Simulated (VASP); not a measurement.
The system is CaIrO3.

```
Ir Ca O
1.0
     1.57330   -4.93450    0.00000
     1.57330    4.93450    0.00000
     0.00000    0.00000    7.30190
Ir Ca O
2 2 6
Cartesian
  0.0000 0.0000 0.0000
  0.0000 0.0000 3.6509
  1.5733 -2.4692 1.8255
  1.5733 2.4692 5.4764
  1.5733 -1.2593 4.0197
  1.5733 1.2593 0.3687
  1.5733 1.2593 3.2822
  1.5733 -1.2593 6.9332
  1.5733 4.1884 1.8255
  1.5733 -4.1884 5.4764
```

| Item | Value |
| --- | --- |
| Program | VASP 6.6.1 |
| Task | relaxation of cell and atoms |
| Functional | PBEsol |
| Potentials or basis | VASP PAW PBE potentials, release 64 (Ir, Ca_sv, O) |
| Cutoff | 600 eV |
| k mesh | 8 × 8 × 4 |
| Occupations | gaussian, width 0.02 eV |
| Spin | no spin polarisation |

At the start: pressure -2.4 GPa; volume 11.34 Å³/atom.

Problem. How do energy, volume and symmetry change on relaxing?

Solution. Over 18 steps the energy falls by 4.3 meV/atom and the volume is 11.19 Å³/atom (-1.3 %); space group Cmcm (No. 63, to 0.05 Å).

Step by step:
| step | energy change (eV) | largest force (eV/Å) | pressure (GPa) | volume (Å³) |
| --- | --- | --- | --- | --- |
| 1 | 0.0000 | 0.1609 | -2.41 | 113.38 |
| 2 | -0.0195 | 0.1666 | 3.16 | 110.59 |
| 3 | -0.0290 | 0.1486 | 1.07 | 111.59 |
| 4 | -0.0383 | 0.0840 | -0.25 | 112.09 |
| 5 | -0.0383 | 0.0813 | -0.17 | 112.05 |
| 6 | -0.0418 | 0.0346 | -0.13 | 112.01 |
| 7 | -0.0423 | 0.0243 | -0.08 | 111.97 |
| 8 | -0.0424 | 0.0235 | -0.08 | 111.98 |
| 9 | -0.0425 | 0.0183 | 0.05 | 111.88 |
| 10 | -0.0425 | 0.0145 | 0.14 | 111.82 |
| 11 | -0.0426 | 0.0173 | 0.04 | 111.84 |
| 12 | -0.0426 | 0.0209 | 0.03 | 111.85 |
| 13 | -0.0426 | 0.0241 | -0.03 | 111.86 |
| 14 | -0.0426 | 0.0228 | 0.00 | 111.85 |
| 15 | -0.0426 | 0.0206 | 0.00 | 111.86 |
| 16 | -0.0427 | 0.0109 | -0.04 | 111.88 |
| 17 | -0.0426 | 0.0173 | -0.07 | 111.93 |
| 18 | -0.0427 | 0.0072 | -0.03 | 111.90 |

Final structure:
```
CELL_PARAMETERS angstrom
1.58818 -4.85368 0.00000
1.58818 4.85368 0.00000
0.00000 0.00000 7.25799
ATOMIC_POSITIONS crystal
Ir 0.00000 0.00000 0.00000
Ir 0.00000 0.00000 0.50000
Ca 0.75271 0.24729 0.25000
Ca 0.24729 0.75271 0.75000
O 0.62763 0.37237 0.54828
O 0.37237 0.62763 0.04828
O 0.37237 0.62763 0.45172
O 0.62763 0.37237 0.95172
O 0.07514 0.92486 0.25000
O 0.92486 0.07514 0.75000
```

The cell as given is a measured one (11.34 Å³/atom); PBEsol puts the equilibrium volume -1.3 % from it, thermal expansion not counted.

Caveat: the PAW data sets were made with another functional, which shifts forces and pressure a little.

The PBEsol cell relaxation behind this (10 atoms in its input) took 13 min (wall time) on 4 MPI ranks of AMD EPYC 9R45 (Zen 5). Command: `mpirun -np 4 vasp_std > vasp.out`. The host was shared, so the time is rough.
